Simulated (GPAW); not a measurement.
Runs of GPAW 26.7.0 on Ag. It takes space group Im-3m (No. 229, cubic). Conventional cell: a = 3.311 Å, b = 3.311 Å, c = 3.311 Å, α = 90.00°, β = 90.00°, γ = 90.00°. Around Ag (site symmetry m-3m) lie 8 Ag at 2.87 Å. This isn't the form of Ag at room conditions, which is fcc.

| task | level | potentials or basis | cell | optimizer | fmax | max steps | target pressure | convergence | gap on the mesh (eV) | pressure (GPa) | relaxed volume (Å³/atom) |
| --- | --- | --- | --- | --- | --- | --- | --- | --- | --- | --- | --- |
| relaxation of cell and atoms | PBE | GPAW PAW data sets (gpaw-data 1.2.1), pw | relaxed to 30 GPa | BFGS | 0.02 eV/Å | 60 | 30 GPa | density=1e-05 forces=0.0001 | none | 30.0 | - |
| relaxation of cell and atoms | PBE | GPAW PAW data sets (gpaw-data 1.2.1), pw | relaxed | BFGS | 0.02 eV/Å | 60 | - | density=1e-05 forces=0.0001 | none | 0.0 | 17.97 |
| relaxation of cell and atoms | PBE | GPAW PAW data sets (gpaw-data 1.2.1), pw | relaxed to 20 GPa | BFGS | 0.02 eV/Å | 60 | 20 GPa | density=1e-05 forces=0.0001 | none | 19.8 | - |
| relaxation of cell and atoms | PBE | GPAW PAW data sets (gpaw-data 1.2.1), pw | relaxed to 10 GPa | BFGS | 0.02 eV/Å | 60 | 10 GPa | density=1e-05 forces=0.0001 | none | 9.9 | - |
| relaxation of cell and atoms | PBEsol | PAW data sets generated in the run's folder for this functional, pw | relaxed | BFGS | 0.02 eV/Å | 60 | - | density=1e-05 forces=0.0001 | none | -0.1 | 16.80 |
| relaxation of cell and atoms | PBE | GPAW PAW data sets (gpaw-data 1.2.1), pw | relaxed to 5 GPa | BFGS | 0.02 eV/Å | 60 | 5 GPa | density=1e-05 forces=0.0001 | none | 5.0 | - |
| single point | PBE | GPAW PAW data sets (gpaw-data 1.2.1), pw | strain = 0.01 | - | - | - | - | - | none | (a) | - |
| relaxation of cell and atoms | PBE | GPAW PAW data sets (gpaw-data 1.2.1), pw | relaxed to 2 GPa | BFGS | 0.02 eV/Å | 60 | 2 GPa | density=1e-05 forces=0.0001 | none | 2.1 | - |

Alike in all rows: no spin polarisation; k mesh 11 × 11 × 11; cutoff (eV) 600; smearing fermi-dirac 0.05 eV.

Fill in the values left out.

(a) -2.5.

Caveats: the real-space grid changes only in steps as the cell moves (some runs); the volume moved by over 15 % at a fixed basis, so the end points are rough (some runs); the density grid can change from cell to cell, which puts small steps into energies and stress (some runs).

A k mesh can miss the band edges, and the runs leave out spin-orbit coupling on Ag.

A gap of «none» marks a metal or a gap under the smearing width.

Wall times: PBE single point, 26 s on one thread of Arm Neoverse V2; PBE cell relaxation (6 runs), 61 to 70 s each on one thread of Arm Neoverse N1; PBEsol cell relaxation, 74 s on one thread of Arm Neoverse N1. The times give a sense of scale, and aren't a controlled comparison. The hosts were shared, so the times are rough.
